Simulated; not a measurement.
Ga under changes of volume

One of the cells (19.595 Å³/atom); the others are scaled copies at fixed shape and fractional positions:

```
Ga
1.0
     2.26150   -3.83050    0.00000
     2.26150    3.83050    0.00000
     0.00000    0.00000    4.52400
Ga
4
Direct
  0.34510 0.65490 0.41900
  0.15490 0.84510 0.91900
  0.65490 0.34510 0.58100
  0.84510 0.15490 0.08100
```

| Quantity | Value |
| --- | --- |
| Program | unnamed code |
| Functional | r2SCAN |
| Potentials or basis | all-electron LAPW, scalar-relativistic |
| Cutoff | 287 eV (chosen from the basis error) |
| Basis error allowed | 0.002 eV/atom |
| k mesh | 7 × 7 × 6 |
| Occupations | fermi-dirac, width 0.05 eV |
| Spin | no spin polarisation |

| volume (Å³/atom) | energy over the lowest point (meV/atom) | pressure (GPa) | largest force (eV/Å) |
| --- | --- | --- | --- |
| 18.419 | 6.35 | 2.8 | 0.155 |
| 18.811 | 1.42 | 1.3 | 0.149 |
| 19.203 | 0.00 | -0.1 | 0.145 |
| 19.595 | 1.75 | -1.3 | 0.142 |
| 19.987 | 6.23 | -2.3 | 0.139 |
| 20.379 | ? | ? | ? |
| 20.771 | 22.41 | -4.1 | 0.132 |

**Question.** What does the run at 20.379 Å³/atom give?

**Answer.** Energy over the lowest point 13.22 meV/atom; pressure -3.3 GPa; largest force 0.135 eV/Å.

Worked out: A Birch-Murnaghan fit of order 3 (a polynomial in V^(-2/3)) to the other rows has its minimum at 19.18 Å³/atom with B0 = V·E''(V) = 63 GPa and B' = 4.7 at fixed shape and positions, which overstates the stiffness. It gives 13.22 meV/atom at 20.379 Å³/atom, against the run's 13.22, and -dE/dV = -3.3 GPa, against -3.3.

Energies are extrapolated to zero smearing.

Timing: 7 timed runs behind this (r2SCAN single point; inputs of 4 atoms) needed 33 to 38 s of wall time each (median 37 s), on 2 threads of Arm Neoverse V1. Launch command: `dft run input.yaml --threads 2 --pin off --max-ram 8192MiB --backend cpu --events-out ev --progress --plain --runs-dir out`. The hosts were shared, and the program was a development build.
